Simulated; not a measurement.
## Ge2Mo under changes of volume

One of the cells (15.041 Å³/atom); the others are scaled copies at fixed shape and fractional positions:

```
Mo Ge
1.0
    -1.66010    1.66010    4.09319
     1.66010   -1.66010    4.09319
     1.66010    1.66010   -4.09319
Mo Ge
1 2
Direct
  0.00000 0.00000 0.00000
  0.33833 0.33833 0.00000
  0.66167 0.66167 0.00000
```

The cell comes from a database or a generator and needn't be the stable form of this composition.

* Program: an electronic-structure code
* Functional: LDA
* Potentials or basis: all-electron LAPW, scalar-relativistic
* Cutoff: 239 eV (chosen from the basis error)
* Basis error allowed: 0.002 eV/atom
* k mesh: 11 × 11 × 11
* Occupations: fermi-dirac, width 0.05 eV
* Spin: no spin polarisation

| volume (Å³/atom) | energy over the lowest point (meV/atom) | pressure (GPa) | largest force (eV/Å) |
| --- | --- | --- | --- |
| 14.138 | ? | ? | ? |
| 14.439 | 0.00 | 1.6 | 0.115 |
| 14.740 | 0.87 | -2.3 | 0.051 |
| 15.041 | 8.64 | -5.8 | 0.010 |
| 15.341 | 22.54 | -8.9 | 0.066 |
| 15.642 | 41.89 | -11.6 | 0.119 |
| 15.943 | 66.07 | -14.0 | 0.168 |

Q: What does the run at 14.138 Å³/atom give?

A: Energy over the lowest point 6.91 meV/atom; pressure 6.0 GPa; largest force 0.185 eV/Å.

Worked out: A Birch-Murnaghan fit of order 3 (a polynomial in V^(-2/3)) to the other rows has its minimum at 14.55 Å³/atom with B0 = V·E''(V) = 192 GPa and B' = 4.9 at fixed shape and positions, which overstates the stiffness. It gives 6.97 meV/atom at 14.138 Å³/atom, against the run's 6.91, and -dE/dV = 6.0 GPa, against 6.0.

Energies are extrapolated to zero smearing.

The runs don't all hold the same shells in valence.

Timing: 7 timed runs behind this (LDA single point; inputs of 3 atoms) took 30 to 35 s of wall time each (median 34 s), on 2 threads of Arm Neoverse V1. Launch command: `dft run input.yaml --threads 2 --pin off --max-ram 8192MiB --backend cpu --events-out ev --progress --plain --runs-dir out`. The hosts were shared, and the program was a development build.
